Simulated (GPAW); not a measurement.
Write an ASE script for GPAW 26.7.0 that does the following.

- Task: equation of state
- Functional: LDA
- Potentials or basis: the program's PAW data sets (release 1.2.1) made for this functional
- Cutoff: 600 eV
- Basis: pw
- k mesh: 5 × 5 × 4
- Occupations: fermi-dirac, width 0.05 eV
- Spin: no spin polarisation
- Maxiter: 150
- Eos scales: [0.94, 0.96, 0.98, 1.0, 1.02, 1.04, 1.06]

HgTe:

```
Hg Te
1.0
     2.99252   -3.46693    0.00000
     2.99252    3.46693    0.00000
     0.00000    0.00000    5.79816
Hg Te
2 2
Direct
  0.65695 0.34305 0.25000
  0.34305 0.65695 0.75000
  0.21519 0.78481 0.25000
  0.78481 0.21519 0.75000
```

Measurements of this composition are mostly on another form, of space group No. 216.

The input as run:

run.py

```python
from ase import Atoms
from ase.eos import EquationOfState
from ase.io import Trajectory
from ase.units import GPa
from gpaw import GPAW, PW

atoms = Atoms(['Hg', 'Hg', 'Te', 'Te'],
              cell=[[2.992518, -3.466929, 0.0],
                    [2.992518, 3.466929, 0.0],
                    [0.0, 0.0, 5.798157]],
              scaled_positions=[[0.65695, 0.34305, 0.25],
                                [0.34305, 0.65695, 0.75],
                                [0.215191, 0.784809, 0.25],
                                [0.784809, 0.215191, 0.75]],
              pbc=True)

traj = Trajectory('eos.traj', 'w')
volumes, energies = [], []
for x in [0.94, 0.96, 0.98, 1.0, 1.02, 1.04, 1.06]:
    a = atoms.copy()
    a.set_cell(atoms.cell * x**(1 / 3), scale_atoms=True)
    calc = GPAW(mode=PW(600),
                xc='LDA',
                kpts={'size': (5, 5, 4), 'gamma': True},
                occupations={'name': 'fermi-dirac', 'width': 0.05},
                nbands=31,
                convergence={'density': 1e-05, 'energy': 1e-05},
                maxiter=150,
                txt=f'eos-{x:.2f}.txt')
    a.calc = calc
    energies.append(a.get_potential_energy(force_consistent=True))
    volumes.append(a.get_volume())
    p = -a.get_stress()[:3].mean() / GPa
    calc.write(f'eos-{x:.2f}.gpw')
    traj.write(a)
    print(f'{x:.2f} {volumes[-1]:10.4f} A^3 {energies[-1]:14.6f} eV {p:9.3f} GPa', flush=True)

v0, e0, B = EquationOfState(volumes, energies, eos='birchmurnaghan').fit()
print(f'V0 = {v0:.4f} A^3, E0 = {e0:.6f} eV, B0 = {B / GPa:.2f} GPa')
```

Potentials or basis: the program's PAW data sets (release 1.2.1) made for this functional, pw.

Launch:

```bash
$ OMP_NUM_THREADS=1 python run.py
```

Results of the run:

```yaml
Equilibrium_volume: "27.15 Å³/atom (rough: see the caveat)"
Bulk_modulus_at_fixed_shape_and_positions: 62 GPa (rough)
```

Caveat: the minimum lies near or beyond the end of the volumes run; the cell was scaled at fixed shape and fractional positions, which overstates the stiffness of a crystal with free parameters, most of all of layers and chains.

Run time: 7.7 min on 1 thread of Arm Neoverse V2 (shared host), peak memory 0.45 GiB.
